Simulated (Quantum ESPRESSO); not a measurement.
## Mn3Si under changes of volume

One of the cells (11.709 Å³/atom); the others are scaled copies at fixed shape and fractional positions:

```
Mn Si
1.0
     0.00000    2.86100    2.86100
     2.86100    0.00000    2.86100
     2.86100    2.86100    0.00000
Mn Si
3 1
Direct
  0.75000 0.75000 0.75000
  0.25000 0.25000 0.25000
  0.50000 0.50000 0.50000
  0.00000 0.00000 0.00000
```

```yaml
Program: Quantum ESPRESSO 7.5
Functional: LDA
Potentials_or_basis: PseudoDojo 0.4.1 SR LDA standard
Cutoff: 1306 eV
Density_cutoff: 5225 eV
k_mesh: 6 × 6 × 6
Occupations: fermi-dirac, width 0.05 eV
Spin: collinear spin, ferromagnetic start
Starting_moments: "[4.0, 4.0, 4.0, 0.0] μB"
```

```tsv
volume (Å³/atom)	energy over the lowest point (meV/atom)	pressure (GPa)	moment (μB per cell)
11.007	0.00	-13.0	1.08
11.241	21.49	-16.8	1.07
11.475	48.36	-20.2	1.06
11.709	79.88	-23.2	1.04
11.943	115.42	-25.8	1.03
12.412	?	?	?
```

What does the run at 12.412 Å³/atom give?

Energy over the lowest point 196.95 meV/atom; pressure -30.1 GPa; moment 1.02 μB per cell.

Worked out: A Birch-Murnaghan fit of order 3 (a polynomial in V^(-2/3)) to the other rows has no minimum within the range. It gives 196.57 meV/atom at 12.412 Å³/atom, against the run's 196.95, and -dE/dV = -29.7 GPa, against -30.1. A straight line through the other rows of the moment, of slope -0.0556 μB per Å³/atom, extrapolates to 1.00 μB, against the run's 1.02.

Energies are extrapolated to zero smearing.

Caveats: the cell as given lies far from equilibrium (some runs).

Time and hardware: 6 timed runs behind this (LDA single point; inputs of 4 atoms) needed 3.3 to 6.5 min of wall time each (median 3.8 min), on one thread of AMD EPYC 7B13 (Zen 3). Launch command: `OMP_NUM_THREADS=1 pw.x -in pw.in > pw.out`. The hosts were shared with other jobs, which can slow a run.
